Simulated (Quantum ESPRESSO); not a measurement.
The system is AlAs.

```xyz
2
Lattice="0.0000 2.8304 2.8304 2.8304 0.0000 2.8304 2.8304 2.8304 0.0000" Properties=species:S:1:pos:R:3 pbc="T T T"
As    4.2456    4.2456    4.2456
Al    0.0000    0.0000    0.0000
```

Base run:

* Program: Quantum ESPRESSO 7.5
* Functional: PW86PBE
* Potentials or basis: PseudoDojo 0.4.1 SR PBE standard
* Cutoff: 1143 eV
* Density cutoff: 4572 eV
* k mesh: 8 × 8 × 8
* Occupations: fermi-dirac, width 0.05 eV
* Spin: no spin polarisation

Its results: band gap on the k mesh 1.57 eV, indirect (least direct gap 2.07 eV); pressure 4.4 GPa.

**Question.** The run is repeated on the same cell with these changes: functional from PW86PBE to SOGGA. What comes out?

**Answer.** Band gap on the k mesh 1.24 eV, indirect (least direct gap 1.92 eV); pressure 0.1 GPa.

Caveats: the potentials were made for another functional, which shifts forces and pressure; SOGGA exchange is joined with the correlation of PBE here (some runs).

Wall times with 2 atoms in the input: SOGGA band structure, 59 s; PW86PBE band structure, 63 s. They ran on one thread of Arm Neoverse V2. This isn't a like-for-like benchmark. The hosts were shared with other jobs, which can slow a run.
